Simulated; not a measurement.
## Cs2Pt (P6_3/mmc) under strain

Cs2Pt (P6_3/mmc) from a database of computed structures, relaxed with r2SCAN in a plane-wave code. Space group P6_3/mmc (No. 194), hexagonal; a = 5.771 Å, c = 7.915 Å in the conventional setting, 38.05 Å³ an atom. Cs has 5 Pt at 3.33–3.96 Å and 6 Cs at 3.88 Å; Cs has 8 Cs at 3.88–3.96 Å and 6 Pt at 3.88 Å; Pt has 11 Cs at 3.33–3.96 Å.

The axes x, y and z are those of this cell:
```xyz
6
Lattice="5.7709 0.0000 0.0000 -2.8854 4.9977 0.0000 0.0000 0.0000 7.9153" Properties=species:S:1:pos:R:3 pbc="T T T"
Cs    2.8854    1.6659    1.9788
Cs    0.0000    3.3318    5.9364
Cs    0.0000    0.0000    0.0000
Cs    0.0000    0.0000    3.9576
Pt    2.8854    1.6659    5.9364
Pt    0.0000    3.3318    1.9788
```

Unstrained: The PBE gap is indirect, 1.781 eV (Γ to k = (0, 0.279, 0.448)), below the direct gap of 1.821 eV at k = (0, 0.279, 0.448). The r2SCAN gap is indirect, 2.042 eV (Γ to k = (0, 0.279, 0.448)), below the direct gap of 2.085 eV at k = (0, 0.279, 0.448). Meshes: PBE 6×6×4, r2SCAN 6×6×4. Strains are changes of length per length. After each strain the atoms were relaxed again with r2SCAN within the symmetry that the strain leaves, so tilts or polar shifts that break it weren't tested; points keep the names that they have in the unstrained zone. No spin polarisation and no zero-point or thermal motion.

Changes of the least gap in eV (an overlap counts as a negative gap):
```json
{"strain": "isotropic -3.68 % on every length", "volume change (%)": "-10.6", "space group": "P6_3/mmc", "PBE": "+0.108", "r2SCAN": "+0.105", "energy rise, r2SCAN (meV/atom)": "30.3"}
{"strain": "uniaxial -4.18 % along x", "volume change (%)": "-4.2", "space group": "Cmcm", "PBE": "+0.014", "r2SCAN": "+0.019", "energy rise, r2SCAN (meV/atom)": "7.1"}
{"strain": "biaxial -2.83 % in x and y, z held", "volume change (%)": "-5.6", "space group": "P6_3/mmc", "PBE": "+0.062", "r2SCAN": "+0.070", "energy rise, r2SCAN (meV/atom)": "11.1"}
```

Isotropic -3.68 % on every length. r2SCAN: the gap goes from 2.042 to 2.147 eV (+0.105 eV); it turns from indirect (Γ → (0, 0.279, 0.448)) to direct (Γ). Stress change with r2SCAN, compression positive: xx +3.03, yy +3.03, zz +1.93 GPa.

Uniaxial -4.18 % along x, other directions held. r2SCAN: the gap goes from 2.042 to 2.061 eV (+0.019 eV); the edges go from Γ → (0, 0.279, 0.448) to Γ → (0, 0.281, 0.438). Stress change with r2SCAN, compression positive: xx +1.46, yy +1.09, zz +0.49 GPa.

Biaxial -2.83 % in x and y, z held. r2SCAN: the gap goes from 2.042 to 2.112 eV (+0.070 eV); the edges go from Γ → (0, 0.279, 0.448) to Γ → (-0.005, 0.276, 0.448). Stress change with r2SCAN, compression positive: xx +1.74, yy +1.74, zz +0.65 GPa.

Spin-orbit coupling is left out, which matters wherever the heavy atoms make up the band edges.

Where an edge lies off the special points, it is a point of the mesh or the k point where a search put PBE's edge or least direct gap, reused for the other functionals, whose own edges may lie a little apart.

Coordinates of k points refer to the reciprocal vectors of the primitive cell of the runs.

Wall time of the runs with 6 atoms in the input: PBE single point (4 runs), 9 to 13 s each; r2SCAN single point (4 runs), 15 to 26 s each. They ran on 4 threads of Intel Xeon at 2.5 GHz (Skylake/Cascade Lake). Launch command: `dft run input.yaml --threads 4 --pin off --max-ram 4608MiB --backend cpu --events-out ev --progress --plain --runs-dir out`. The times give a sense of scale, and aren't a controlled comparison. The hosts were shared with other jobs. The program was a development build.
